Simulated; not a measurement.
Here is a calculation.

input.yaml

```yaml
crystal:
  lattice:
    - [5.6873, 0.0, 0.0]
    - [0.0, 5.6873, 0.0]
    - [0.0, 0.0, 5.6873]
  atoms:
    - { symbol: Ni, position: [0.0, 0.5, 0.5], spin: 1.0 }
    - { symbol: Ni, position: [0.5, 0.5, 0.0], spin: 1.0 }
    - { symbol: Ni, position: [0.5, 0.0, 0.5], spin: 1.0 }
    - { symbol: Ni, position: [0.0, 0.0, 0.0], spin: 1.0 }
    - { symbol: S, position: [0.3955, 0.1045, 0.8955] }
    - { symbol: S, position: [0.1045, 0.8955, 0.3955] }
    - { symbol: S, position: [0.8955, 0.3955, 0.1045] }
    - { symbol: S, position: [0.6045, 0.6045, 0.6045] }
    - { symbol: S, position: [0.6045, 0.8955, 0.1045] }
    - { symbol: S, position: [0.8955, 0.1045, 0.6045] }
    - { symbol: S, position: [0.1045, 0.6045, 0.8955] }
    - { symbol: S, position: [0.3955, 0.3955, 0.3955] }
hamiltonian:
  xc: pbesol
  pseudopotentials: { kind: paw }
magnetization:
  spin_polarized: true
kpoints:
  mp_grid: { grid: [5, 5, 5] }
  band_path:
    path:
      - [[0.0, 0.0, 0.0], [0.0, 0.5, 0.0], [0.5, 0.5, 0.0], [0.0, 0.0, 0.0], [0.5, 0.5, 0.5], [0.0, 0.5, 0.0]]
      - [[0.5, 0.5, 0.0], [0.5, 0.5, 0.5]]
    npoints: 10
scf:
  occupations: { method: fermi_dirac, width: 0.05 }
  n_extra_bands: 30
output:
  forces: true
  stress: true
  eigenvalues: true
  fatbands: true
```

Potentials or basis: built-in PAW.

The run is started by

```console
$ dft run input.yaml --threads 4 --pin off --max-ram 11264MiB --backend cpu --events-out ev --progress --plain --runs-dir out
```

What does it give for the largest force?

0.481 eV/Å.

Estimate the absolute moment.

1.85 μB per cell.

Forces on the atoms (eV/Å):
```
Ni   0.000  0.000  0.000
Ni   0.000  0.000  0.000
Ni   0.000  0.000  0.000
Ni   0.000  0.000  0.000
S   -0.231  0.301 -0.295
S    0.301 -0.295 -0.231
S   -0.295 -0.231  0.301
S    0.272  0.272  0.272
S    0.231 -0.301  0.295
S   -0.301  0.295  0.231
S    0.295  0.231 -0.301
S   -0.272 -0.272 -0.272
```

Caveat: the PAW data sets come from PBE, with cores solved anew for the run's functional, which leaves a small shift of forces and pressure; the starting moments weren't kept.

Time and hardware: the PBEsol band structure behind this (12 atoms in its input) took 3.2 min (wall time) on 4 threads of Arm Neoverse V1, with a peak memory of 2.2 GiB. The host was shared with other jobs. The program was a development build.
